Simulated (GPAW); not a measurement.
Set up this calculation in GPAW 26.7.0, as an ASE script.

```yaml
Task: band structure
Functional: PBEsol
Potentials_or_basis: PAW data sets generated in the run's folder for this functional
Cutoff: 800 eV
Basis: pw
k_mesh: 7 × 7 × 7
Occupations: fermi-dirac, width 0.05 eV
Spin: spin-orbit coupling, no magnetisation
Maxiter: 150
Band_path: GXMGRX,MR
Band_points: 60
spin_axis_theta_degrees: 0
spin_axis_phi_degrees: 0
Soc_after_scf: second variation
```

Crystal: SrNbO3.

```
CELL_PARAMETERS angstrom
4.06969 0.00000 0.00000
0.00000 4.06969 0.00000
0.00000 0.00000 4.06969
ATOMIC_POSITIONS crystal
Nb 0.00000 0.00000 0.00000
Sr 0.50000 0.50000 0.50000
O 0.50000 0.00000 0.00000
O 0.00000 0.00000 0.50000
O 0.00000 0.50000 0.00000
```

The cell comes from a database or a generator and needn't be the stable form of this composition.

These files were run (other wordings do the same):

run.py

```python
import numpy as np
from ase import Atoms
from ase.dft.bandgap import bandgap
from ase.io import write
from ase.units import GPa
from gpaw import GPAW, PW, setup_paths
from gpaw.spinorbit import soc_eigenstates

setup_paths.insert(0, '.')

atoms = Atoms(['Nb', 'Sr', 'O', 'O', 'O'],
              cell=[[4.0696897567, 0.0, 0.0],
                    [0.0, 4.0696897567, 0.0],
                    [0.0, 0.0, 4.0696897567]],
              scaled_positions=[[0.0, 0.0, 0.0],
                                [0.5, 0.5, 0.5],
                                [0.5, 0.0, 0.0],
                                [0.0, 0.0, 0.5],
                                [0.0, 0.5, 0.0]],
              pbc=True)

calc = GPAW(mode=PW(800),
            xc='PBEsol',
            kpts={'size': (7, 7, 7), 'gamma': True},
            occupations={'name': 'fermi-dirac', 'width': 0.05},
            nbands=37,
            convergence={'density': 1e-05, 'energy': 1e-05},
            maxiter=150,
            txt='gpaw.txt')
atoms.calc = calc
energy = atoms.get_potential_energy()
forces = atoms.get_forces()
stress = atoms.get_stress()
calc.write('gs.gpw')
write('result.traj', atoms)
print(f'Energy: {energy:.6f} eV')
print('Forces (eV/A):')
print(forces.round(4))
print('Stress (GPa):', (stress / GPa).round(3))
print('Fermi level:', round(calc.get_fermi_level(), 4), 'eV')
print(f'Gap: {bandgap(calc)[0]:.4f} eV, direct: {bandgap(calc, direct=True)[0]:.4f} eV')

path = atoms.cell.bandpath('GXMGRX,MR', npoints=60, eps=1e-4)
bs_calc = calc.fixed_density(kpts=path, symmetry='off', nbands=54,
                             convergence={'bands': 'CBM+6.0', 'eigenstates': 1e-6}, txt='bands.txt')
bs = bs_calc.band_structure()
bs.write('bs.json')
print(f'Gap on the path: {bandgap(bs_calc)[0]:.4f} eV')

soc = soc_eigenstates(bs_calc, theta=0, phi=0)
np.savetxt('soc_bands.dat', soc.eigenvalues(), fmt='%.4f')
mesh = soc_eigenstates('gs.gpw', theta=0, phi=0)
np.savetxt('soc_mesh.dat', mesh.eigenvalues(), fmt='%.4f')
print('Fermi level with spin-orbit coupling:', round(mesh.fermi_level, 4), 'eV')
```

Potentials or basis: PAW data sets generated in the run's folder for this functional, pw.

Run with:

```sh
$ gpaw-setup -f PBEsol Nb O Sr
$ OMP_NUM_THREADS=1 python run.py
```

Results of the run:

```
Pressure                : -7.6 GPa
Band gap along the path : none (metal or under the smearing width)
```

Caveat: spin-orbit coupling was added after a scalar SCF, so levels and gaps hold it while energy, forces, pressure and moments don't; this program's spin-orbit splittings come out too wide for heavy elements.

Wall time 2.7 min on 1 thread of Arm Neoverse V1 (shared host), peak memory 0.62 GiB.
